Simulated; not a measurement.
TaF3:

```
Ta F
1.0
     3.90120    0.00000    0.00000
     0.00000    3.90120    0.00000
     0.00000    0.00000    3.90120
Ta F
1 3
Direct
  0.00000 0.00000 0.00000
  0.00000 0.00000 0.50000
  0.00000 0.50000 0.00000
  0.50000 0.00000 0.00000
```

```yaml
Program: an electronic-structure code
Task: relaxation of cell and atoms
Functional: PBEsol
Potentials_or_basis: built-in PAW
Cutoff: "420 eV (not typed: the program's choice for these potentials)"
k_mesh: 5 × 5 × 5
Occupations: fermi-dirac, width 0.05 eV
Spin: no spin polarisation
```

At the start: volume 14.84 Å³/atom.

**Question.** Where does the relaxation end?

**Answer.** It ends after 8 steps and the volume is 16.91 Å³/atom (+13.9 %); space group Pm-3m (No. 221, to 0.05 Å).

Step by step:
```csv
step,energy change (eV),largest force (eV/Å),volume (Å³)
1,0.0000,0.0000,59.37
2,-0.4063,0.0000,66.07
3,-0.4076,0.0000,66.69
4,-0.4073,0.0000,66.79
5,-0.4661,0.0000,66.79
6,-0.4674,0.0000,67.51
7,-0.4670,0.0000,67.63
8,-0.4702,0.0000,67.63
```

Final structure:
```xyz
4
Lattice="4.0743 0.0000 0.0000 0.0000 4.0743 0.0000 0.0000 0.0000 4.0743" Properties=species:S:1:pos:R:3 pbc="T T T"
Ta    0.0000    0.0000    0.0000
F     0.0000    0.0000    2.0372
F     0.0000    2.0372    0.0000
F     2.0372    0.0000    0.0000
```

Caveat: the plane-wave basis is chosen anew once the cell has moved, so the energies of steps on either side of that aren't comparable; the pressure holds a Pulay correction of +0.6 GPa for the finite cutoff; the PAW data sets come from PBE, with cores solved anew for the run's functional, which leaves a small shift of forces and pressure.

The PBEsol cell relaxation behind this (4 atoms in its input) took 6.2 s on 2 threads of Arm Neoverse V1, with a peak memory of 0.31 GiB. Launch command: `dft run input.yaml --threads 2 --pin off --max-ram 5632MiB --backend cpu --events-out ev --progress --plain --runs-dir out`. The host was shared with other jobs. The program was a development build.
